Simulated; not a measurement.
## Infrared modes and screening in YOF (R-3m)

Perturbation theory with PBEsol in a plane-wave code on the PBEsol cell, ground state and force constants on a 6×6×6 mesh. The values are computed, spin-unpolarised, and not measurements.

It is trigonal, R-3m (No. 166); a = 3.774 Å, c = 18.820 Å in the conventional setting, 12.90 Å³ an atom. Around Y lie 4 O at 2.25 Å and 4 F at 2.42 Å; around O lie 4 Y at 2.25 Å; around F lie 4 Y at 2.42 Å.

```
CELL_PARAMETERS angstrom
1.88704 1.08948 6.27336
-1.88704 1.08948 6.27336
0.00000 -2.17897 6.27336
ATOMIC_POSITIONS crystal
Y 0.24127 0.24127 0.24127
Y 0.75873 0.75873 0.75873
O 0.12153 0.12153 0.12153
O 0.87847 0.87847 0.87847
F 0.36985 0.36985 0.36985
F 0.63015 0.63015 0.63015
```

Optical modes without the longitudinal term:
```json
{"ω (cm⁻¹)": "135", "degeneracy": "2", "IR intensity, summed over the level ((D/Å)²/amu)": "0.00"}
{"ω (cm⁻¹)": "227", "degeneracy": "2", "IR intensity, summed over the level ((D/Å)²/amu)": "27.07"}
{"ω (cm⁻¹)": "233", "degeneracy": "1", "IR intensity, summed over the level ((D/Å)²/amu)": "0.00"}
{"ω (cm⁻¹)": "239", "degeneracy": "1", "IR intensity, summed over the level ((D/Å)²/amu)": "17.89"}
{"ω (cm⁻¹)": "301", "degeneracy": "2", "IR intensity, summed over the level ((D/Å)²/amu)": "0.00"}
{"ω (cm⁻¹)": "353", "degeneracy": "1", "IR intensity, summed over the level ((D/Å)²/amu)": "0.00"}
{"ω (cm⁻¹)": "412", "degeneracy": "2", "IR intensity, summed over the level ((D/Å)²/amu)": "30.32"}
{"ω (cm⁻¹)": "460", "degeneracy": "2", "IR intensity, summed over the level ((D/Å)²/amu)": "0.00"}
{"ω (cm⁻¹)": "470", "degeneracy": "1", "IR intensity, summed over the level ((D/Å)²/amu)": "0.00"}
{"ω (cm⁻¹)": "482", "degeneracy": "1", "IR intensity, summed over the level ((D/Å)²/amu)": "5.42"}
```

The zone-centre optical frequencies run from 135 to 482 cm⁻¹, none imaginary (the rest of the zone wasn't tested). With the long-range field the highest mode reaches 592 cm⁻¹. Of the real levels 4 are infrared active, the strongest at 412 cm⁻¹.

The electronic dielectric tensor ε∞ is 3.57 along x and y, 3.31 along z. With the ions relaxed, ε⁰ is 13.3 along x and y, 12.6 along z. Born charges, averaged over directions: Y +3.69, O -2.23, F -1.46 e. The program notes that the ground state's band table doesn't vouch for all the bands that the response reads.

For comparison, on the r2SCAN cell the mean ε∞ is 3.24 with r2SCAN (ground state on 6×6×6; least gap 5.49 eV), 3.43 with PBE.

Time and hardware: 8 timed runs behind this took 5 to 83 s of wall time each (median 37 s), on 2 threads of AMD EPYC 7R13 (Zen 3), plus one NVIDIA H100 GPU for 3 of the runs. Of these: PBE band structure (6 atoms), 5 s on 2 threads; r2SCAN single point (6 atoms), 7.9 s on 2 threads; PBEsol relaxation (6 atoms), 23 s on 2 threads; PBE relaxation (6 atoms), 28 s on 2 threads; r2SCAN relaxation (6 atoms), 47 s on 2 threads; PBEsol phonon run, 83 s on one NVIDIA H100 GPU, with 2 threads. Each time covers all that its run computed. The hosts were shared, and the program was a development build.
